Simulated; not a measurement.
Migration of Sb in Ga2AsP

Level of theory: DFT PBEsol, scalar-relativistic, plane waves, PAW. Settings: 420 eV cutoff, 2×2×2 k-mesh, Gaussian smearing of 0.02 eV, no spin polarisation.

Host crystal, relaxed:

```cif
data_structure
_symmetry_space_group_name_H-M 'P 1'
_symmetry_Int_Tables_number 1
_cell_length_a 6.7969
_cell_length_b 6.7969
_cell_length_c 6.7969
_cell_angle_alpha 33.539
_cell_angle_beta 33.539
_cell_angle_gamma 33.539
_cell_volume 85.38
loop_
_atom_site_label
_atom_site_type_symbol
_atom_site_fract_x
_atom_site_fract_y
_atom_site_fract_z
_atom_site_occupancy
Ga1 Ga 0.99750 0.99750 0.99750 1
Ga2 Ga 0.50258 0.50258 0.50258 1
P1 P 0.62511 0.62511 0.62511 1
As1 As 0.12481 0.12481 0.12481 1
```

In a supercell of 16 host sites, Sb trades places with a neighbouring P vacancy, moving 3.92 Å between the relaxed ends. Climbing-image nudged elastic band at fixed cell with images 0 (start) to 6 (end), the path measured over all atoms, converged to 0.05 eV/Å; the order of the saddle wasn't checked, and the small cell leaves errors of about a tenth of an eV.

Supercell rows in host cell vectors: 2 0 -2; 0 2 -2; 1 1 -1. Sb was set at (0.625, 0.625, 0.625) of the host cell.

At the relaxed start Sb has 1 Ga at 2.56 Å, 1 Ga at 2.64 Å, 2 Ga at 2.71 Å.

A cell with an odd number of electrons and no spin polarisation is a metal by construction and may be lower with spin. Spin-orbit coupling is left out, which matters for the bands and energies of heavy elements.

(1) What barrier does the band give, and what surrounds the atom at the top?

Answers

(1) 0.72 eV at image 4, where Sb has 1 Ga at 2.51 Å, 2 Ga at 2.59 Å.

Cost: 1 run of about 48 core-minutes, on Intel Xeon Platinum 8259CL (Skylake/Cascade Lake) (shared hosts).